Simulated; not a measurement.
The system is SnS2 (Berndtite-2T).

```
Sn S
1.0
     3.63900    0.00000    0.00000
    -1.81950    3.15147    0.00000
     0.00000    0.00000    5.86800
Sn S
1 2
Direct
  0.00000 0.00000 0.00000
  0.66667 0.33333 0.75000
  0.33333 0.66667 0.25000
```

| Item | Value |
| --- | --- |
| Program | unnamed code |
| Task | relaxation of cell and atoms |
| Functional | revPBE0 |
| Potentials or basis | built-in PAW |
| Cutoff | 420 eV (not typed: the program's choice for these potentials) |
| k mesh | 4 × 4 × 3 |
| Occupations | fermi-dirac, width 0.05 eV |
| Spin | no spin polarisation |

At the start: volume 22.43 Å³/atom.

Problem. How do energy, volume and symmetry change on relaxing?

Solution. It ends after 16 steps and the volume is 30.33 Å³/atom (+35.2 %); space group P-3m1 (No. 164, to 0.05 Å).

Step by step:
```csv
step,energy change (eV),largest force (eV/Å),volume (Å³)
1,0.0000,0.2790,67.30
2,-0.0547,0.0748,70.92
3,-0.0736,0.0008,72.87
4,-0.0919,0.0722,75.32
5,-0.1059,0.0046,78.65
6,-0.1090,0.0289,81.58
7,-0.1090,0.0182,81.59
8,-0.1091,0.0000,81.56
9,-0.1203,0.0052,81.56
10,-0.1235,0.0019,83.55
11,-0.1261,0.0390,86.89
12,-0.1266,0.0033,87.91
13,-0.1263,0.0340,91.09
14,-0.1265,0.0026,90.78
15,-0.1264,0.0001,90.99
16,-0.1304,0.0026,90.99
```

Final structure:
```yaml
crystal:
  lattice:
    - [3.69118, 0.00000, 0.00000]
    - [-1.84559, 3.19665, 0.00000]
    - [0.00000, 0.00000, 7.71099]
  atoms:
    - { symbol: Sn, position: [0.00000, 0.00000, 0.00000] }
    - { symbol: S, position: [0.66667, 0.33333, 0.81306] }
    - { symbol: S, position: [0.33333, 0.66667, 0.18694] }
```

Caveat: the k mesh is coarse (spacing up to 0.50 Å⁻¹), so the values aren't converged; the volume moved by over 15 %; the plane-wave basis is chosen anew once the cell has moved, so the energies of steps on either side of that aren't comparable; the volume moved by +35 % from the deposited cell, more than functionals usually miss; the PAW data sets come from PBE, with cores solved anew for the run's functional, which leaves a small shift of forces and pressure.

Time and hardware: the revPBE0 cell relaxation behind this (3 atoms in its input) took 3.4 min on 2 threads of Arm Neoverse V1, with a peak memory of 1 GiB. Launch command: `dft run input.yaml --threads 2 --pin off --max-ram 5632MiB --backend cpu --events-out ev --progress --plain --runs-dir out`. The host was shared, so the time is rough. The program was a development build.
